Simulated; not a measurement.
**SrNbO3: equation of state with PBE**

The system is SrNbO3.

```
CELL_PARAMETERS angstrom
4.06969 0.00000 0.00000
0.00000 4.06969 0.00000
0.00000 0.00000 4.06969
ATOMIC_POSITIONS crystal
Nb 0.00000 0.00000 0.00000
Sr 0.50000 0.50000 0.50000
O 0.50000 0.00000 0.00000
O 0.00000 0.00000 0.50000
O 0.00000 0.50000 0.00000
```

The cell comes from a database or a generator and needn't be the stable form of this composition.

```json
{"Program": "unnamed code", "Task": "equation of state", "Functional": "PBE", "Potentials or basis": "all-electron LAPW, scalar-relativistic", "Basis error allowed": "0.001 eV/atom", "k mesh": "7 × 7 × 7", "Occupations": "fermi-dirac, width 0.05 eV", "Spin": "no spin polarisation"}
```

| Property | Result |
| --- | --- |
| Equilibrium volume | 13.39 Å³/atom |
| Bulk modulus | 173 GPa |
| Pressure derivative of the bulk modulus | 4.4 |

Energy against volume, from the lowest point:
```
volume (Å³/atom)  energy (meV/atom)
          12.672              22.90
          12.942               8.45
          13.211               1.06
          13.481               0.00
          13.750               4.62
          14.020              14.32
          14.290              28.58
```

All runs of the series together: 68 s on 4 threads of Arm Neoverse V2 (shared host).
